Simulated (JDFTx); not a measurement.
Crystal: HgS.

```
CELL_PARAMETERS angstrom
0.00000 2.92585 2.92585
2.92585 0.00000 2.92585
2.92585 2.92585 0.00000
ATOMIC_POSITIONS crystal
Hg 0.00000 0.00000 0.00000
S 0.75000 0.75000 0.75000
```

Measurements of this composition are mostly on another form, of space group No. 152.

A run of JDFTx 1.7.0 (patched build) on this cell left the log below. Logs are shortened: lines on timing, memory, paths and dates and some standing lists are left out, and cuts for length are marked.

```text
*************** JDFTx 1.7.0 (patched build) ***************

Input parsed successfully to the following command list (including defaults):
[... the input with its defaults ...]

---------- Setting up symmetries ----------

Found 48 point-group symmetries of the bravais lattice
Found 24 space-group symmetries with basis
Applied RMS atom displacement 0 bohrs to make symmetries exact.

---------- Initializing the Grid ----------
R =
[            0      5.52906      5.52906  ]
[      5.52906            0      5.52906  ]
[      5.52906      5.52906            0  ]
unit cell volume = 338.051
G =
[  -0.568197   0.568197   0.568197  ]
[   0.568197  -0.568197   0.568197  ]
[   0.568197   0.568197  -0.568197  ]
Minimum fftbox size, Smin = [  60  60  60  ]
Chosen fftbox size, S = [  60  60  60  ]

---------- Initializing tighter grid for wavefunction operations ----------
R =
[            0      5.52906      5.52906  ]
[      5.52906            0      5.52906  ]
[      5.52906      5.52906            0  ]
unit cell volume = 338.051
G =
[  -0.568197   0.568197   0.568197  ]
[   0.568197  -0.568197   0.568197  ]
[   0.568197   0.568197  -0.568197  ]
Minimum fftbox size, Smin = [  44  44  44  ]
Chosen fftbox size, S = [  48  48  48  ]

---------- Exchange Correlation functional ----------
Initalized PBE GGA exchange.
Initalized PBE GGA correlation.

---------- Setting up pseudopotentials ----------
Width of ionic core gaussian charges (only for fluid interactions / plotting) set to 0

Reading pseudopotential file 'pseudo/Hg.upf':
  'Hg' pseudopotential, 'PBE' functional
  Generated using ONCVPSP code by D. R. Hamann
  20 valence electrons, 4 orbitals, 7 projectors, 1001 radial grid points, with lMax = 3
    5S    l: 0   occupation:  2.0   eigenvalue: -4.343127
    5P    l: 1   occupation:  6.0   eigenvalue: -2.444413
    5D    l: 2   occupation: 10.0   eigenvalue: -0.362364
    6S    l: 0   occupation:  2.0   eigenvalue: -0.250516
[... 54 lines left out ...]
	FillingsUpdate:  mu: +0.308034518  nElectrons: 26.000000
SCF: Cycle:  3   F: -166.370822970238237   dF: -1.823e-05   |Residual|: 2.969e-03   |deigs|: 8.834e-04
	FillingsUpdate:  mu: +0.308480726  nElectrons: 26.000000
SCF: Cycle:  4   F: -166.370826520904643   dF: -3.551e-06   |Residual|: 6.193e-04   |deigs|: 6.045e-04
	FillingsUpdate:  mu: +0.308565442  nElectrons: 26.000000
SCF: Cycle:  5   F: -166.370827177278215   dF: -6.564e-07   |Residual|: 3.213e-04   |deigs|: 1.825e-04
	FillingsUpdate:  mu: +0.308612088  nElectrons: 26.000000
SCF: Cycle:  6   F: -166.370827390631433   dF: -2.134e-07   |Residual|: 6.575e-05   |deigs|: 1.346e-04
	FillingsUpdate:  mu: +0.308607914  nElectrons: 26.000000
SCF: Cycle:  7   F: -166.370827459141935   dF: -6.851e-08   |Residual|: 3.110e-05   |deigs|: 1.353e-04
	FillingsUpdate:  mu: +0.308609915  nElectrons: 26.000000
SCF: Cycle:  8   F: -166.370827483165812   dF: -2.402e-08   |Residual|: 1.739e-05   |deigs|: 1.207e-04
	FillingsUpdate:  mu: +0.308611486  nElectrons: 26.000000
SCF: Cycle:  9   F: -166.370827494213188   dF: -1.105e-08   |Residual|: 1.379e-05   |deigs|: 3.353e-04
	FillingsUpdate:  mu: +0.308611319  nElectrons: 26.000000
SCF: Cycle: 10   F: -166.370827497907101   dF: -3.694e-09   |Residual|: 1.856e-05   |deigs|: 1.463e-04
	FillingsUpdate:  mu: +0.308612878  nElectrons: 26.000000
SCF: Cycle: 11   F: -166.370827499907818   dF: -2.001e-09   |Residual|: 6.971e-06   |deigs|: 1.080e-04
	FillingsUpdate:  mu: +0.308612459  nElectrons: 26.000000
SCF: Cycle: 12   F: -166.370827500550405   dF: -6.426e-10   |Residual|: 8.489e-06   |deigs|: 8.837e-05
	FillingsUpdate:  mu: +0.308612343  nElectrons: 26.000000
SCF: Cycle: 13   F: -166.370827500837919   dF: -2.875e-10   |Residual|: 8.266e-06   |deigs|: 4.098e-04
SCF: Converged (|Delta E|<1.000000e-09 for 2 iters).

Setting wave functions to eigenvectors of Hamiltonian
Converging empty states (this may take a while):
EmptyStates: None of the convergence criteria satisfied.
|deigs|: 1.029e-03

# Stress tensor in Cartesian coordinates [Eh/a0^3]:
[ -0.000141011            0            0  ]
[            0 -0.000141011            0  ]
[            0            0 -0.000141011  ]

# Ionic positions in lattice coordinates:
ion Hg   0.000000000000000   0.000000000000000   0.000000000000000 1
ion S   0.750000000000000   0.750000000000000   0.750000000000000 1

# Forces in Cartesian coordinates:
force Hg  -0.000000000000000  -0.000000000000000   0.000000000000000 1
force S   0.000000000000000  -0.000000000000000   0.000000000000000 1

# Energy components:
   Eewald =      -99.0885614760627504
       EH =       52.9584514598203029
     Eloc =     -159.9496774852667045
      Enl =        7.6256488404959475
      Exc =      -30.7571087639475742
 Exc_core =       11.2619870015184684
       KE =       51.5784556728976611
-------------------------------------
     Etot =     -166.3708047505446359
       TS =        0.0000227502932899
-------------------------------------
        F =     -166.3708275008379189

IonicMinimize: Iter:   0  F: -166.370827500837919  |grad|_K:        nan
IonicMinimize: None of the convergence criteria satisfied after 0 iterations.

#--- Lowdin population analysis ---
# oxidation-state Hg +1.128
# oxidation-state S -0.914

Dumping 'run.eigStats' ...
	eMin: -3.898613 at state 0 ( [ +0.000000 +0.000000 +0.000000 ] spin 0 )
	HOMO: +0.306500 at state 0 ( [ +0.000000 +0.000000 +0.000000 ] spin 0 )
	mu  : +0.308614
	LUMO: +0.335691 at state 1 ( [ +0.000000 +0.000000 +0.125000 ] spin 0 )
	eMax: +0.770594 at state 28 ( [ +0.250000 +0.500000 -0.250000 ] spin 0 )
	HOMO-LUMO gap: +0.029191
	Optical gap  : +0.034765 at state 1 ( [ +0.000000 +0.000000 +0.125000 ] spin 0 )
WARNING: the last solve of the electrons (or of bands or displaced states from it) ended unconverged.
Done!
[note: the HOMO, LUMO and gaps printed at the end count levels as full or empty at half filling, so they show a gap where a level is partly filled]
[note: the Lowdin charges miss the electrons that lie outside the files' atomic orbitals]
```

Problem. What input gives this log?

Solution. Single point with PBE, no spin polarisation. The files as run (others can give the same):

HgS.in
```
lattice \
    0.0000000000     2.9258500000     2.9258500000 \
    2.9258500000     0.0000000000     2.9258500000 \
    2.9258500000     2.9258500000     0.0000000000
latt-scale 1.889726124626 1.889726124626 1.889726124626
coords-type Lattice
ion Hg     0.0000000000     0.0000000000     0.0000000000 1
ion S      0.7500000000     0.7500000000     0.7500000000 1

ion-species pseudo/Hg.upf
ion-species pseudo/S.upf
elec-cutoff 33 264
elec-ex-corr gga-PBE
kpoint-folding 8 8 8
elec-smearing Fermi 0.0018374661
elec-n-bands 19
electronic-SCF nIterations 100 energyDiffThreshold 1e-09
electronic-minimize nIterations 30 energyDiffThreshold 1e-7
converge-empty-states yes
forces-output-coords Cartesian

dump-name run.$VAR
dump End Ecomponents EigStats BandEigs Kpoints Forces Stress ElecDensity
```

Potentials or basis: PseudoDojo-SR-PBE-0.5-standard.
The run is started by
```sh
$ jdftx -c 1 -i HgS.in -o HgS.out
```

Caveat: the empty levels aren't tightly converged.

Time and hardware: the PBE single point behind this (2 atoms in its input) took 2 min (wall time) on one thread of Arm Neoverse V2. The host was shared with other jobs, which can slow a run.
